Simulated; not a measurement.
**LiTaO₃ at a changed volume — field gradients at the nuclei**

The cell is a structure deposited in the COD, relaxed with PBE at fixed cell and then changed (volume scaled by 0.96, ions relaxed).

Space group R3c:H (No. 161); a = 5.0836, c = 13.5944 Å, γ = 120.00°.

| site | Wyckoff | site symmetry | x | y | z |
| --- | --- | --- | --- | --- | --- |
| Li | 6a | 3. | 0.0000 | 0.0000 | 0.7110 |
| Ta | 6a | 3. | 0.0000 | 0.0000 | 0.9949 |
| O | 18b | 1 | 0.6792 | 0.7052 | 0.5928 |

One atom of each set is listed; the run and its k-mesh use a cell of 10 atoms with edges of 5.40, 5.40, 5.40 Å.

Level of theory: DFT, PBE, plane waves and PAW, scalar-relativistic, 420 eV cutoff, Γ-centred 7×7×7 k-points, Fermi–Dirac smearing 0.02 eV.

C_Q = eQV_zz/h, which is 24.18 MHz for Q = 1 b and V_zz = 10²¹ V/m²; η = (V_xx − V_yy)/V_zz. ν_Q = 3|C_Q|/[2I(2I − 1)].

Li-6: I = 1, Q = -0.8080 mb; ¹⁸¹Ta: I = 7/2, Q = 3170 mb; 17O: I = 5/2, Q = -25.58 mb. Q values from Pyykkö, Mol. Phys. 116, 1328 (2018).

| site | atoms | first shell | C_Q (MHz) | η | ν_Q (MHz) |
| --- | --- | --- | --- | --- | --- |
| Li | 2 | 6 O at 1.97–2.25 Å | -0.002 | 0.00 | 0.003 |
| Ta | 2 | 6 O at 1.91–2.06 Å | 501 | 0.00 | 35.8 |
| O | 6 | 2 Ta at 1.91–2.06 Å, 2 Li at 1.97–2.25 Å; also 1 Li at 3.29 Å | -1.20 | 0.78 | 0.181 |

An axis of threefold or higher order runs through Li and Ta, so V_zz lies along it and η is zero.

Without spin–orbit coupling the gradients at and beside Ta can be off by some per cent, at some sites by more. With these PAW files V_zz is typically within 2 to 3 % of all-electron values, but misses above 10 % occur on Li, Ta. At this changed cell the PBE pressure is 9 GPa.

The run behind this (10 atoms in its input) took 9.3 s (wall time) on 4 threads of Intel Xeon 6975P-C (Granite Rapids), with a peak memory of 0.61 GiB. The command was `dft run input.yaml --threads 4 --pin off --max-ram 8192MiB --backend cpu --events-out ev --progress --plain --runs-dir out`. The host was shared, so the time is rough. The program was a development build.
